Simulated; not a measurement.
# SiO2 (P6_322): band structure with LDA

Aim: the band structure of SiO2 with LDA.

All numbers are computed with an electronic-structure code; they aren't measurements. Logs are shortened: lines on timing, memory, paths and dates and some standing lists are left out, and cuts for length are marked.

**1. Starting point**

Symmetry: P6_322, No. 182, hexagonal system. The conventional cell has a = 5.069 Å, b = 5.069 Å, c = 8.558 Å, α = 90.00°, β = 90.00°, γ = 120.00°. Around Si (site symmetry 3) lie 4 O at 1.60 to 1.61 Å. O (site symmetry 2) has 2 Si at 1.61 Å as nearest neighbours. O (site symmetry 32) has 2 Si at 1.60 Å as nearest neighbours.

The cell comes from a database or a generator and needn't be the stable form of this composition.

**2. Band structure, LDA**

Contents of input.yaml:

```yaml
crystal:
  lattice:
    - [5.0690738885, 0.0, 0.0]
    - [-2.5345369442, 4.3899467611, 0.0]
    - [0.0, 0.0, 8.55848854]
  atoms:
    - { symbol: Si, position: [0.3333333333, 0.6666666667, 0.4371258] }
    - { symbol: Si, position: [0.3333333333, 0.6666666667, 0.0628742] }
    - { symbol: Si, position: [0.6666666667, 0.3333333333, 0.5628742] }
    - { symbol: Si, position: [0.6666666667, 0.3333333333, 0.9371258] }
    - { symbol: O, position: [0.421258745, 0.0, 0.0] }
    - { symbol: O, position: [0.3333333333, 0.6666666667, 0.25] }
    - { symbol: O, position: [0.6666666667, 0.3333333333, 0.75] }
    - { symbol: O, position: [0.0, 0.578741255, 0.5] }
    - { symbol: O, position: [0.578741255, 0.578741255, 0.0] }
    - { symbol: O, position: [0.578741255, 0.0, 0.5] }
    - { symbol: O, position: [0.421258745, 0.421258745, 0.5] }
    - { symbol: O, position: [0.0, 0.421258745, 0.0] }
hamiltonian:
  xc: lda
  pseudopotentials: { kind: paw }
kpoints:
  mp_grid: { grid: [6, 6, 3] }
  band_path:
    path:
      - [[0.0, 0.0, 0.0], [0.5, 0.0, 0.0], [0.3333333333, 0.3333333333, 0.0], [0.0, 0.0, 0.0], [0.0, 0.0, 0.5], [0.5, 0.0, 0.5], [0.3333333333, 0.3333333333, 0.5], [0.0, 0.0, 0.5]]
      - [[0.5, 0.0, 0.5], [0.5, 0.0, 0.0]]
      - [[0.3333333333, 0.3333333333, 0.0], [0.3333333333, 0.3333333333, 0.5]]
    npoints: 10
scf:
  occupations: { method: fermi_dirac, width: 0.05 }
  n_extra_bands: 30
output:
  forces: true
  stress: true
  eigenvalues: true
  fatbands: true
```

Potentials or basis: built-in PAW.

Run with:

```
dft run input.yaml --threads 4 --pin off --max-ram 11264MiB --backend cpu --events-out ev --progress --plain --runs-dir out
```

The log of the run:

```text
Warning: RAYON_NUM_THREADS=4 ignored (pool sized by the plan → 4); use --threads N
scf.n_extra_bands = 30 over 32 filled bands (N_el = 64.0): the run solves 62 bands
Engine: dft, x86_64-unknown-linux-gnu
Pseudopotentials: kind: paw
Pseudopotential: Si, paw, valence charge 4, recommended cutoff 420 eV (normal), Si.paw
Pseudopotential: O, paw, valence charge 6, recommended cutoff 420 eV (normal), O.paw
Functional definition: SPW92
  exchange = slater_x
  correlation = pw_c
Crystal: 12 atoms, lattice volume = 190.452 Å³
Basis set: ecut = 420 eV, 3755 PW (Γ)
Bands: 62, of which v1, the nominal top of the filled ones, is band 32 counted from 1 (31 counted from 0)
Symmetry: 12 space group operations
Space group: P6322 (ITA 182), of the structure as read, at distance tolerance 5.8e-5 Å
k-points: 14 of 108 (time reversal used)
Non-local potential: Si, projectors of the file, l = 0: 2, l = 1: 2, l = 2: 2
Non-local potential: O, projectors of the file, l = 0: 2, l = 1: 2, l = 2: 1
PAW form: soft (Blöchl's): semilocal exchange-correlation on the pseudo side does not see the compensation charge
PAW frozen core: Si, regenerated for the run's functional, and the local potential with it (the file was generated under x = pbe(κ = 0.804, μ = 0.2195149727645171), c = pbe(β = 0.06672455060314922))
PAW frozen core: O, regenerated for the run's functional, and the local potential with it (the file was generated under x = pbe(κ = 0.804, μ = 0.2195149727645171), c = pbe(β = 0.06672455060314922))
PAW one-centre angular grid: Si, 110 points (default); XC on 64 Gauss nodes
PAW one-centre angular grid: O, 110 points (default); XC on 64 Gauss nodes
Initial density: superposition of atomic densities (neutral atoms: chi_scale 0, normalization atom), corrected by the library's trained network
Initial wavefunctions: pseudopotential atomic-orbital guess
Functional: x = slater, c = lda
SCF iter   1: F=—  HF=-6890.735403 eV  |F-HF|=—  |Δ(HF+E_count)|=         —  Δρ=1.19e-2  dr2=2.40e-1  ethr=1.77e-3  ⟨swp⟩=6.0  Hψ=4394  notcnv=0  defer=195
preconditioner: auto → Resta (q_TF=auto, 2.275 Å⁻¹)  ε∞=2.3  [insulator: Δε(μ)=5.227 eV  Ē_g=18.979 eV  σ=0.050 eV  W_gap=1.00  n_scr=36 (ndim 8)  ℏωp=21.5 eV  f_vac=0.290  D(μ)=0.00/eV (n_scr^D=0)  ε∞_Penn≈2.3]
SCF iter   2: F=—  HF=-6890.668472 eV  |F-HF|=—  |Δ(HF+E_count)|=   6.69e-2  Δρ=3.43e-3  dr2=6.71e-3  ethr=3.76e-4  ⟨swp⟩=2.8  Hψ=1494  notcnv=0  defer=313
SCF iter   3: F=—  HF=-6890.666070 eV  |F-HF|=—  |Δ(HF+E_count)|=   2.40e-3  Δρ=1.36e-3  dr2=1.83e-3  ethr=1.05e-5  ⟨swp⟩=2.0  Hψ=891  notcnv=0  defer=313
SCF iter   4: F=—  HF=-6890.665433 eV  |F-HF|=—  |Δ(HF+E_count)|=   6.37e-4  Δρ=3.12e-4  dr2=1.23e-4  ethr=2.86e-6  ⟨swp⟩=1.0  Hψ=555  notcnv=0  defer=313
SCF iter   5: F=—  HF=-6890.665409 eV  |F-HF|=—  |Δ(HF+E_count)|=   2.33e-5  Δρ=6.80e-5  dr2=6.95e-6  ethr=1.92e-7  ⟨swp⟩=2.2  Hψ=910  notcnv=0  defer=313
SCF iter   6: F=—  HF=-6890.665321 eV  |F-HF|=—  |Δ(HF+E_count)|=   8.84e-5  Δρ=1.53e-5  dr2=3.82e-7  ethr=1.09e-8  ⟨swp⟩=2.0  Hψ=946  notcnv=0  defer=313
SCF iter   7: F=-6890.665321 eV  HF=-6890.665321 eV  |F-HF|=5.57e-8  |Δ(HF+E_count)|=   2.63e-7  Δρ=3.26e-6  dr2=2.22e-8  ethr=1.56e-10  ⟨swp⟩=15.1  Hψ=5952  notcnv=0
SCF 1 converged in 7 iterations: F = -6890.665321 eV  dr2 = 2.22e-8
NSCF: frozen V_eff on 93 k-points
SCF converged after 7 iterations
Free energy (F): -6890.665321 eV
Harris-Foulkes:  -6890.665321 eV  (|F-HF|=5.57e-8)
Internal energy: -6890.665321 eV  (E = F + TS)
E sigma→0 (E₀):  -6890.665321 eV
Fermi energy:    3.054272 eV
--- Per-component energies (eV) ---
  E_band       = -425.234834
  E_kinetic    = 1601.854433
  E_local      = -4980.501438  (includes V_loc(G=0)·N_el)
  E_nonlocal   = 501.788060
  E_hartree    = 1854.336275
  E_xc         = -801.899865
  E_vxc        = -938.318792  (∫ρ·V_xc dr)
  E_paw        = -3132.833395  (= ΣΔE_a)
  E_vpaw       = -318.752153  (= ΣTr[D̂ρ^β])
  E_aug_tail   = 0.021325  (compensation charges beyond the density's cutoff)
  E_ewald      = -1934.543412
  E_core_change = 1.112695  (= ΣΔE_core)
  E_smearing   = -0.000000  (= −TS)
  E_closure    = 0.000000  (closes the sum)
  Σ components = -6890.665321   (vs F -6890.665321, Δ=0.00e0)
--- Forces (eV/Å), atoms counted from 1 ---
  atom   1  Si     0.00000000    -0.00000000     0.02379834
  atom   2  Si     0.00000000    -0.00000000    -0.02379834
  atom   3  Si     0.00000000     0.00000000    -0.02379834
  atom   4  Si    -0.00000000     0.00000000     0.02379834
  atom   5  O      0.05794855    -0.00000000     0.00000000
  atom   6  O      0.00000000    -0.00000000     0.00000000
  atom   7  O      0.00000000     0.00000000    -0.00000000
  atom   8  O      0.02897427    -0.05018491     0.00000000
  atom   9  O     -0.02897427    -0.05018491    -0.00000000
  atom  10  O     -0.05794855     0.00000000     0.00000000
  atom  11  O      0.02897427     0.05018491    -0.00000000
  atom  12  O     -0.02897427     0.05018491     0.00000000
  max |Σ_I F_I| component: 2.78e-17 eV/Å
--- Stress (GPa, compression-positive) ---
       -1.472276      -0.000000       0.000000
       -0.000000      -1.472276       0.000000
        0.000000       0.000000      -1.378927
  P = ⅓ Tr σ = -1.4412 GPa (-14.412 kbar)
--- Band table (eV; the first three rows and the last of 14) ---
  k-point 0: bands = ["-18.9139", "-18.4990", "-17.4726", "-16.7877", "-16.7734", "-16.7734", "-16.7607", "-16.7607", "-9.5367", "-8.2807", "-6.3064", "-5.5861", "-5.5555", "-5.5555", "-5.3578", "-5.3578", "-2.8122", "-2.3335", "-2.3335", "-1.9999", "-1.9999", "-1.7338", "-1.6597", "-1.6597", "-1.6398", "-1.6398", "-0.5555", "-0.5555", "-0.4072", "-0.3592", "0.2548", "0.2548", "5.6810", "7.9570", "8.3388", "8.9179", "9.4188", "9.4188", "9.9065", "10.2243", "10.2243", "10.3337", "11.9471", "11.9471", "12.0404", "12.4203", "12.4203", "12.6709", "12.7619", "13.5341", "13.5565", "13.5565", "13.6742", "14.3947", "14.3947", "14.7062", "15.6965", "15.6965", "15.8393", "15.8393", "16.9153", "17.1365"]
  k-point 1: bands = ["-18.8356", "-18.6381", "-17.2699", "-16.9377", "-16.7718", "-16.7686", "-16.7655", "-16.7623", "-9.2768", "-8.6719", "-6.0449", "-5.7085", "-5.5796", "-5.4845", "-5.4318", "-5.3285", "-2.5622", "-2.3055", "-2.2414", "-2.1384", "-2.0904", "-2.0247", "-1.6495", "-1.6465", "-1.6422", "-1.6390", "-0.5199", "-0.3919", "-0.3690", "-0.1427", "-0.1163", "0.2553", "6.0535", "6.9706", "9.1895", "9.2411", "9.2530", "9.5352", "9.8647", "9.9993", "10.1429", "10.7963", "11.5031", "11.6832", "11.7726", "12.0551", "12.5620", "12.5829", "12.8741", "13.3649", "13.3756", "13.9927", "14.4142", "14.4322", "14.7082", "14.9618", "15.4585", "15.5484", "15.6544", "16.0615", "16.0757", "16.0789"]
  k-point 2: bands = ["-18.8394", "-18.4166", "-17.5658", "-16.8964", "-16.7915", "-16.7872", "-16.7799", "-16.7665", "-9.3367", "-8.0909", "-6.5502", "-5.6542", "-5.5622", "-5.4457", "-5.2722", "-5.2350", "-2.8189", "-2.4113", "-2.3346", "-2.0993", "-1.9937", "-1.8763", "-1.7649", "-1.7170", "-1.5221", "-1.5022", "-0.8660", "-0.6162", "-0.4039", "-0.3003", "0.1146", "0.2454", "6.0367", "8.3150", "8.4602", "8.9966", "9.3184", "9.4980", "10.0284", "10.0291", "10.2843", "10.6819", "11.1401", "11.7051", "11.7569", "12.2962", "12.5274", "12.8755", "13.1007", "13.4096", "13.4133", "13.5839", "14.1688", "14.2740", "14.6744", "14.7839", "15.6314", "15.8375", "15.9025", "16.0345", "16.7238", "16.9705"]
  k-point 13: bands = ["-18.2394", "-18.2387", "-17.7442", "-17.7429", "-16.8121", "-16.8047", "-16.8013", "-16.8004", "-7.9769", "-7.9584", "-6.7265", "-6.6854", "-5.1926", "-5.1731", "-5.0838", "-4.9306", "-2.8973", "-2.7653", "-2.6464", "-2.6215", "-1.9746", "-1.9478", "-1.9175", "-1.6574", "-1.2369", "-1.1598", "-0.9919", "-0.9764", "-0.5250", "-0.4924", "-0.3944", "-0.0534", "8.6661", "8.7574", "8.8679", "8.9395", "9.0141", "9.1959", "10.1316", "10.1417", "10.4425", "10.6822", "11.0001", "11.1981", "11.9186", "11.9856", "12.2405", "12.3126", "12.9699", "13.1511", "13.5584", "13.9693", "14.1680", "14.2577", "14.3728", "14.4402", "15.9985", "16.0580", "16.2083", "16.4732", "16.5755", "17.0654"]
```

Run time: 41 s. Hardware: 4 threads of Intel Xeon at 2.50GHz (Skylake/Cascade Lake), shared host; peak memory 0.9 GiB.

What came out:

```yaml
Free_energy: -6890.6653 eV
Pressure: -1.4 GPa
Largest_force: 0.058 eV/Å
Band_gap_on_the_k_mesh: 5.41 eV, indirect (least direct gap 5.43 eV)
Band_gap_along_the_path: 5.37 eV, indirect (least direct gap 5.41 eV)
```

Forces on the atoms (eV/Å):
```
Si   0.000  0.000  0.024
Si   0.000  0.000 -0.024
Si   0.000  0.000 -0.024
Si   0.000  0.000  0.024
O    0.058  0.000  0.000
O    0.000  0.000  0.000
O    0.000  0.000  0.000
O    0.029 -0.050  0.000
O   -0.029 -0.050  0.000
O   -0.058  0.000  0.000
O    0.029  0.050  0.000
O   -0.029  0.050  0.000
```

Levels at the corners of the path, in eV from the valence-band top:
| point | band 30 | band 31 | band 32 | band 33 | band 34 | band 35 |
| --- | --- | --- | --- | --- | --- | --- |
| Γ | -0.67 | -0.06 | -0.06 | 5.37 | 7.64 | 8.03 |
| M | -0.78 | -0.66 | -0.04 | 7.62 | 8.01 | 8.57 |
| K | -0.82 | -0.82 | -0.17 | 8.39 | 8.39 | 8.49 |
| Γ | -0.67 | -0.06 | -0.06 | 5.37 | 7.64 | 8.03 |
| A | -0.65 | -0.22 | -0.22 | 6.15 | 6.15 | 8.99 |
| L | -0.77 | -0.37 | -0.37 | 8.02 | 8.02 | 8.28 |
| H | -0.73 | -0.58 | -0.58 | 8.41 | 8.41 | 8.60 |
| A | -0.65 | -0.22 | -0.22 | 6.15 | 6.15 | 8.99 |
| L | -0.77 | -0.37 | -0.37 | 8.02 | 8.02 | 8.28 |
| M | -0.78 | -0.66 | -0.04 | 7.62 | 8.01 | 8.57 |
| K | -0.82 | -0.82 | -0.17 | 8.39 | 8.39 | 8.49 |
| H | -0.73 | -0.58 | -0.58 | 8.41 | 8.41 | 8.60 |

Caveat: the pressure holds a Pulay correction of +0.7 GPa for the finite cutoff; the PAW data sets come from PBE, with cores solved anew for the run's functional, which leaves a small shift of forces and pressure.
